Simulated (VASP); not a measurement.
A calculation with VASP 6.6.1 of NbIr3 (ASE script, structure typed inline):

run.py

```python
from ase import Atoms
from ase.calculators.vasp import Vasp
from ase.dft.bandgap import bandgap

atoms = Atoms(
    ['Ir', 'Ir', 'Ir', 'Nb'],
    cell=[[3.893, 0.0, 0.0], [0.0, 3.893, 0.0], [0.0, 0.0, 3.893]],
    scaled_positions=[[0.5, 0.5, 0.0], [0.5, 0.0, 0.5], [0.0, 0.5, 0.5], [0.0, 0.0, 0.0]],
    pbc=True,
)
calc = Vasp(
    directory='calc',
    xc='lda',
    pp='LDA',
    setups='materialsproject',
    prec='Accurate',
    encut=520,
    ediff=1e-07,
    ismear=0,
    sigma=0.02,
    lreal=False,
    lasph=True,
    nelm=100,
    algo='Normal',
    isif=2,
    lwave=False,
    lcharg=True,
    lelf=True,
    lvhar=True,
    kpts=[7, 7, 7],
    gamma=True,
)
atoms.calc = calc

print('energy (eV):', atoms.get_potential_energy())
print('free energy (eV):', atoms.get_potential_energy(force_consistent=True))
print('forces (eV/A):')
print(atoms.get_forces())
print('stress (eV/A^3, Voigt):', atoms.get_stress())
print('Fermi level (eV):', calc.get_fermi_level())
gap, top, bottom = bandgap(calc)
print('band gap (eV):', gap, 'from (spin, k, band)', top, 'to', bottom)
```

Potentials or basis: VASP PAW LDA potentials, release 64 (Ir, Nb_pv).

Command:

```console
$ python run.py
```

Question: Write the same calculation in another form: native input, structure from a POSCAR.

Answer: As run:

The input INCAR:

```
SYSTEM = NbIr3
PREC = Accurate
ENCUT = 520
EDIFF = 1E-6
ISMEAR = 0
SIGMA = 0.02
LREAL = .False.
LASPH = .True.
NELM = 100
ALGO = Fast
ISIF = 2
LWAVE = .False.
LCHARG = .True.
LELF = .True.
LVHAR = .True.
```

Contents of KPOINTS:

```
Automatic mesh
0
Gamma
  7 7 7
  0 0 0
```

The input POSCAR:

```
NbIr3
1.0
    3.8930000000      0.0000000000      0.0000000000
    0.0000000000      3.8930000000      0.0000000000
    0.0000000000      0.0000000000      3.8930000000
Ir Nb
3 1
Cartesian
    1.9465000000      1.9465000000      0.0000000000
    1.9465000000      0.0000000000      1.9465000000
    0.0000000000      1.9465000000      1.9465000000
    0.0000000000      0.0000000000      0.0000000000
```

Potentials or basis: VASP PAW LDA potentials, release 64 (Ir, Nb_pv).

The run is started by

```sh
$ cat potpaw_LDA.64/Ir/POTCAR potpaw_LDA.64/Nb_pv/POTCAR > POTCAR
$ mpirun -np 1 vasp_std > vasp.out
```

Both were run:

|  | ASE script, structure typed inline | native input, structure from a POSCAR |
| --- | --- | --- |
| Pressure | -5.1 GPa | -5.0 GPa |
| Band gap on the k mesh | none (metal or under the smearing width) | none (metal or under the smearing width) |

Keys that steer only the numerical path or the files written may differ.

Of two timed runs behind this (LDA single point; inputs of 4 atoms), the shorter needed 33 s of wall time and the longer 39 s, on one MPI rank of Intel Xeon Platinum 8488C (Sapphire Rapids). The hosts were shared with other jobs.
